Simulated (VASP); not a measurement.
A run of VASP 6.6.1 is set up as follows.

Contents of INCAR:

```
PREC     = Accurate       # precision mode
ENCUT    = 600            # plane-wave cutoff, eV
EDIFF    = 1E-6           # SCF threshold, eV
ISMEAR   = 0              # smearing method
SIGMA    = 0.03           # smearing width, eV
LREAL    = False          # projectors in reciprocal space
LASPH    = True           # aspherical terms in the spheres
NELM     = 80             # most SCF steps
ALGO     = Normal         # electronic algorithm
ISIF     = 3              # what is computed and relaxed
LWAVE    = False          # write WAVECAR
LCHARG   = False          # write CHGCAR
GGA      = PE             # functional
IVDW     = 12             # dispersion correction
IBRION   = 2              # ionic algorithm
NSW      = 90             # ionic steps
EDIFFG   = -0.01          # ionic threshold
LATTICE_CONSTRAINTS= .TRUE. .TRUE. .FALSE.
KPAR     = 4
```

File KPOINTS:

```
regular mesh
0
Gamma
  12 12 1
```

Contents of POSCAR:

```
GaS
1.0
    3.5850000000      0.0000000000      0.0000000000
   -1.7925000000      3.1047010700      0.0000000000
    0.0000000000      0.0000000000     30.4000000000
S Ga
4 4
Direct
    0.3333333300      0.6666666700      0.2960526300
    0.3333333300      0.6666666700      0.4490131600
    0.6666666700      0.3333333300      0.5509868400
    0.6666666700      0.3333333300      0.7039473700
    0.6666666700      0.3333333300      0.3317434200
    0.6666666700      0.3333333300      0.4133223700
    0.3333333300      0.6666666700      0.5866776300
    0.3333333300      0.6666666700      0.6682565800
```

Potentials or basis: VASP PAW PBE potentials, release 64 (S, Ga_d).

Run with:

```bash
$ cat potpaw_PBE.64/S/POTCAR potpaw_PBE.64/Ga_d/POTCAR > POTCAR
$ mpirun -np 4 vasp_std > vasp.out
```

(1) Estimate the relaxed cell.

(2) Estimate the space group after relaxing (to 0.05 Å).

Answers

(1) a = 3.589 Å, b = 3.589 Å, c = 30.400 Å, α = 90.00°, β = 90.00°, γ = 120.00°.

(2) P-3m1 (No. 164).

Timing: the PBE+D3(BJ) cell relaxation behind this (8 atoms in its input) needed 15 min of wall time on 4 MPI ranks of Intel Xeon Platinum 8375C (Ice Lake). The host was shared with other jobs, which can slow a run.
